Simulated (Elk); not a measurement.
**MgO under changes of volume**

One of the cells (10.016 Å³/atom); the others are scaled copies at fixed shape and fractional positions:

```
CELL_PARAMETERS angstrom
2.93802 0.00000 0.00000
-1.46901 2.54440 0.00000
0.00000 0.00000 2.67968
ATOMIC_POSITIONS crystal
Mg 0.00000 0.00000 0.00000
O 0.33333 0.66667 0.50000
```

Measurements of this composition are mostly on another form, of space group No. 225.

| Property | Result |
| --- | --- |
| Program | Elk 11.2.3 (patched build) |
| Functional | PBEsol |
| Potentials or basis | APW+lo converged |
| rgkmax | 10 |
| k mesh | 10 × 10 × 10 |
| Occupations | fermi-dirac, width 0.05 eV |
| Spin | no spin polarisation |

```csv
volume (Å³/atom),energy over the lowest point (meV/atom),gap on the mesh (eV)
9.415,?,?
9.615,0.51,3.24
9.816,0.00,3.08
10.016,3.09,2.93
10.216,9.43,2.79
10.417,18.70,2.65
10.617,30.60,2.52
```

Question: What does the run at 9.415 Å³/atom give?

Answer: Energy over the lowest point 5.02 meV/atom; gap on the mesh 3.40 eV.

Worked out: A Birch-Murnaghan fit of order 3 (a polynomial in V^(-2/3)) to the other rows has its minimum at 9.74 Å³/atom with B0 = V·E''(V) = 145 GPa and B' = 4.0 at fixed shape and positions, which overstates the stiffness. It gives 5.00 meV/atom at 9.415 Å³/atom, against the run's 5.02. A straight line through the other rows of the gap, of slope -7.25 eV per unit of ln V, extrapolates to 3.39 eV, against the run's 3.40.

Energies are extrapolated to zero smearing.

A mesh can miss the band edges.

Time and hardware: 7 timed runs behind this (PBEsol equation of state; inputs of 2 atoms) took 4.7 to 5.5 min of wall time each (median 5.2 min), on 2 threads of Arm Neoverse V2. Launch command: `OMP_NUM_THREADS=2 elk`. The hosts were shared with other jobs.
